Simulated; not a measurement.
**MoSe2: single point with PBE**

MoSe2:

```
CELL_PARAMETERS angstrom
1.66007 0.95844 6.85979
-1.66007 0.95844 6.85979
0.00000 -1.91688 6.85979
ATOMIC_POSITIONS crystal
Mo 0.66676 0.66676 0.66676
Se 0.25306 0.25306 0.25306
Se 0.41384 0.41384 0.41384
```

Measurements of this composition are mostly on another form, of space group No. 194.

```json
{
  "Program": "unnamed code",
  "Task": "single point",
  "Functional": "PBE",
  "Potentials or basis": "built-in PAW",
  "Cutoff": "420 eV (not typed: the program's choice for these potentials)",
  "k mesh": "9 × 9 × 9",
  "Occupations": "fermi-dirac, width 0.05 eV",
  "Spin": "no spin polarisation"
}
```

```json
{"Pressure": "1.4 GPa", "Largest force": "0.220 eV/Å", "Band gap on the k mesh": "1.18 eV, indirect (least direct gap 1.43 eV)"}
```

Forces on the atoms (eV/Å):
```
Mo   0.000  0.000  0.021
Se   0.000  0.000 -0.220
Se   0.000  0.000  0.199
```

Stress tensor (GPa, compression positive):
```
0.89 0.00 0.00
0.00 0.89 0.00
0.00 0.00 2.36
```

Levels at points of the mesh, in eV from the valence-band top:
```csv
k point,band 21,band 22,band 23,band 24,band 25,band 26
"(0.00, 0.00, 0.00)",-1.45,-1.08,-0.79,2.56,2.56,2.89
```

Run time: 7.6 s on 2 threads of Intel(R) Xeon(R) Processor @ 2.70GHz (shared host), peak memory 0.43 GiB.

Caveat: odd divisions of the mesh miss points on the zone boundary, where band edges often lie, so the gap on the mesh can be too wide. A k mesh can miss the band edges.
